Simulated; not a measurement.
**Sn2Ir under changes of volume**

One of the cells (21.217 Å³/atom); the others are scaled copies at fixed shape and fractional positions:

```
Ir Sn
1.0
     0.00000    3.16900    3.16900
     3.16900    0.00000    3.16900
     3.16900    3.16900    0.00000
Ir Sn
1 2
Direct
  0.00000 0.00000 0.00000
  0.75000 0.75000 0.75000
  0.25000 0.25000 0.25000
```

| Property | Result |
| --- | --- |
| Program | unnamed code |
| Functional | r2SCAN |
| Potentials or basis | built-in PAW |
| Cutoff | 500 eV (not typed: the program's choice for these potentials) |
| k mesh | 7 × 7 × 7 |
| Occupations | fermi-dirac, width 0.05 eV |
| Spin | no spin polarisation |

| volume (Å³/atom) | energy over the lowest point (meV/atom) | pressure (GPa) |
| --- | --- | --- |
| 19.944 | 51.23 | 11.8 |
| 20.368 | 25.02 | 8.0 |
| 20.792 | 8.44 | 4.6 |
| 21.217 | 0.41 | 1.6 |
| 21.641 | 0.00 | -1.1 |
| 22.065 | 6.33 | -3.5 |
| 22.490 | ? | ? |

Question: What does the run at 22.490 Å³/atom give?

Answer: Energy over the lowest point 18.52 meV/atom; pressure -5.5 GPa.

Worked out: A Birch-Murnaghan fit of order 3 (a polynomial in V^(-2/3)) to the other rows has its minimum at 21.45 Å³/atom with B0 = V·E''(V) = 136 GPa and B' = 5.0. It gives 18.68 meV/atom at 22.490 Å³/atom, against the run's 18.52, and -dE/dV = -5.7 GPa, against -5.5.

Energies are extrapolated to zero smearing.

Caveats: the PAW data sets come from PBE, with cores solved anew for the run's functional, which leaves a small shift of forces and pressure.

Cost: 7 timed runs behind this (r2SCAN single point; inputs of 3 atoms) took 1.2 to 1.4 s of wall time each (median 1.3 s), on 2 threads of AMD EPYC 9R45 (Zen 5). Launch command: `dft run input.yaml --threads 2 --pin off --max-ram 5632MiB --backend cpu --events-out ev --progress --plain --runs-dir out`. The hosts were shared, and the program was a development build.
